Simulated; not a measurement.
VO2 under changes of volume

One of the cells (12.336 Å³/atom); the others are scaled copies at fixed shape and fractional positions:

```xyz
3
Lattice="2.5121 -1.5336 0.0000 2.5121 1.5336 0.0000 -1.5529 0.0000 4.8032" Properties=species:S:1:pos:R:3 pbc="T T T"
V     0.0000    0.0000    0.0000
O     0.0740    0.0000    3.8374
O     3.3972    0.0000    0.9658
```

The cell comes from a database or a generator and needn't be the stable form of this composition.

| Item | Value |
| --- | --- |
| Program | unnamed code |
| Functional | exchange-only PBE |
| Potentials or basis | built-in PAW |
| Cutoff | 420 eV (not typed: the program's choice for these potentials) |
| k mesh | 10 × 10 × 6 |
| Occupations | fermi-dirac, width 0.05 eV |
| Spin | collinear spin, ferromagnetic start |
| Starting moments | [2.0, 0.0, 0.0] μB |

```csv
volume (Å³/atom),energy over the lowest point (meV/atom),pressure (GPa),largest force (eV/Å)
11.596,?,?,?
11.843,53.50,16.6,1.056
12.090,31.35,12.2,0.734
12.336,15.49,8.4,0.441
12.583,5.38,4.8,0.185
12.830,0.36,1.7,0.148
13.077,0.00,-1.2,0.355
```

Q: What does the run at 11.596 Å³/atom give?

A: Energy over the lowest point 82.66 meV/atom; pressure 21.3 GPa; largest force 1.407 eV/Å.

Worked out: A Birch-Murnaghan fit of order 3 (a polynomial in V^(-2/3)) to the other rows has its minimum at 12.97 Å³/atom with B0 = V·E''(V) = 149 GPa and B' = 4.4 at fixed shape and positions, which overstates the stiffness. It gives 82.72 meV/atom at 11.596 Å³/atom, against the run's 82.66, and -dE/dV = 21.4 GPa, against 21.3.

Energies are extrapolated to zero smearing.

Caveats: the PAW data sets come from PBE, with cores solved anew for the run's functional, which leaves a small shift of forces and pressure; forces of over 1 eV/Å show positions far from the minimum, so gaps and moduli don't describe the material at rest (some runs).

Cost: 7 timed runs behind this (inputs of 3 atoms) took 9.1 to 12 s of wall time each (median 11 s), on 2 threads of Arm Neoverse V1. Launch command: `dft run input.yaml --threads 2 --pin off --max-ram 5120MiB --backend cpu --events-out ev --progress --plain --runs-dir out`. The hosts were shared, so the times are rough. The program was a development build.
